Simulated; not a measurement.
TaTi$_{3}$: what symmetry allows forces and stress to be

```xyz
4
Lattice="0.0000 3.3015 3.3505 3.3015 0.0000 3.3505 3.3015 3.3015 0.0000" Properties=species:S:1:pos:R:3 pbc="T T T"
Ti    1.6508    1.6508    1.7355
Ti    4.9523    4.9523    5.0860
Ti    3.3015    3.3015    3.2724
Ta    0.0000    0.0000   -0.0423
```

Computed with DFT PBE, scalar-relativistic, plane waves, PAW.

Cutoff 420 eV; k points 10×10×10 on the computed 4-atom cell (Γ-centred); Gaussian smearing, width 0.10 eV; no spin polarisation.

This distorted cell has space group I4mm, with 8 operations.

Question: Without a calculation: in which directions can each atom feel a force?

Answer: A force must be left unchanged by every operation that keeps its atom in place, so it lies in the space that those operations leave fixed. Atoms that the group maps onto each other feel forces of one size.
```csv
atom,site symmetry,operations at the site,equivalent to atom,allowed force (Cartesian)
Ti1,2mm.,4,1,"along (0.00, 0.00, 1.00)"
Ti2,2mm.,4,1,"along (0.00, 0.00, 1.00)"
Ti3,4mm,8,3,"along (0.00, 0.00, 1.00)"
Ta4,4mm,8,4,"along (0.00, 0.00, 1.00)"
```

That leaves 3 independent force components of 12, tied by 1 condition that the forces sum to zero, so 2 remain. A relaxation in this cell that keeps the symmetry moves the atoms in these directions alone.

Question: And the stress tensor?

Answer: It must be invariant under the point group, which leaves 2 independent components: yz, xz, xy vanish; xx = yy.

Question: Do the computed values obey this?

Answer: Yes. Forces (eV/Å):
```
Ti1  0.000  0.000 -0.497
Ti2  0.000  0.000 -0.497
Ti3  0.000  0.000  0.387
Ta4  0.000  0.000  0.607
```

Stress (GPa, compression positive, xx yy zz yz xz xy): -5.13 -5.13 -5.44 0.00 0.00 0.00. The program imposes the same operations on density, forces and stress, so this confirms the analysis and is no independent test of the calculation.

Spin–orbit coupling is left out, which can shift energies with elements as heavy as these.

Timing: the PBE single point behind this (4 atoms in its input) needed 27 s of wall time on one thread (processor not recorded). The command was `dft run input.yaml --threads 1 --pin off --max-ram 1331MiB --backend cpu --events-out ev --progress --plain --runs-dir out`. The program was a development build.
